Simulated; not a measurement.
How far is PAW off for Rb2S?

```xyz
3
Lattice="0.0000 3.8887 3.8887 3.8887 0.0000 3.8887 3.8887 3.8887 0.0000" Properties=species:S:1:pos:R:3 pbc="T T T"
Rb    5.8330    5.8330    5.8330
Rb    1.9443    1.9443    1.9443
S     0.0000    0.0000    0.0000
```

Atoms are numbered in the order listed.

The cell is the one relaxed in the Materials Project (mp-8041), not relaxed further here; entries there can be hypothetical.

Methods: DFT, LDA, PAW with the program's default frozen-core files, scalar-relativistic; DFT, LDA, all-electron PAW with datasets made for the crystal, scalar-relativistic; DFT, LDA, all-electron LAPW, scalar-relativistic.

For PAW: a Γ-centred 6×6×6 k mesh, Fermi–Dirac smearing of 0.03 eV, cutoff 420 eV, no spin polarisation; the PAW files were made with PBE, and the program remakes their frozen cores for this functional. The crystal-made all-electron datasets (AE datasets) take a cutoff of 200 eV at this cell. LAPW targets a basis error of 1 meV/atom. The runs share mesh, smearing and spin set-up. Plane-wave (PAW) pressures include the program's estimate of the Pulay term.

Stress and pressure are positive in compression.

Levels count from the top of the valence band.

```tsv
quantity	PAW	AE datasets	LAPW
pressure (GPa)	-1.66	-1.66	-1.66
band gap (eV)	1.716	1.716	1.716
highest filled level at Γ (eV)	-0.385	-0.385	-0.385
lowest empty level at Γ (eV)	1.716	1.716	1.716
highest filled level at X (eV)	0.000	0.000	0.000
lowest empty level at X (eV)	3.016	3.016	3.016
highest filled level at W (eV)	-0.007	-0.007	-0.007
lowest empty level at W (eV)	3.151	3.151	3.151
```

PAW's pressure differs from the LAPW value by about 0.01 GPa or less.

Cost: 3 timed runs behind this (inputs of 3 atoms) took 9.3 to 15 s of wall time each, on one thread (processor not recorded). The program was a development build.
